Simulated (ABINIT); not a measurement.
A run of ABINIT 10.8.3 (patched build):

run.abi

```
pp_dirpath "./"
pseudos "Rh.upf, Al.upf"

acell 3*1.0 Angstrom
rprim
     2.9773224700     0.0000000000     0.0000000000
     0.0000000000     2.9773224700     0.0000000000
     0.0000000000     0.0000000000     2.9773224700
ntypat 2
znucl 45 13
natom 2
typat 1 2
xred
     0.5000000000     0.5000000000     0.5000000000
     0.0000000000     0.0000000000     0.0000000000

ecut 40.0

kptopt 1
ngkpt 7 7 7
nshiftk 1
shiftk 0.0 0.0 0.0

ixc 7

nband 14
occopt 3
tsmear 0.00183747

nstep 100
tolvrs 1.0e-10

iomode 3
prtwf 0
prteig 0
prtebands 0
prtden 1
prtvha 1
prtvclmb 1
prtpot 1
prtelf 1
```

Potentials or basis: PseudoDojo NC SR LDA v0.4.1 standard.

The run is started by

```console
$ mpirun --bind-to none -np 4 abinit run.abi > log 2>&1
```

Hardware: 4 MPI ranks on Intel(R) Xeon(R) 6975P-C (Granite Rapids), on a shared host.

**Question.** How long does it take, and how much memory?

**Answer.** Run time: 4.8 s on 4 MPI ranks on Intel(R) Xeon(R) 6975P-C (Granite Rapids), on a shared host, peak memory 0.24 GiB a rank. Counts: scf iterations 10, mpi ranks 4, k points 20, bands 14, plane waves 2179.
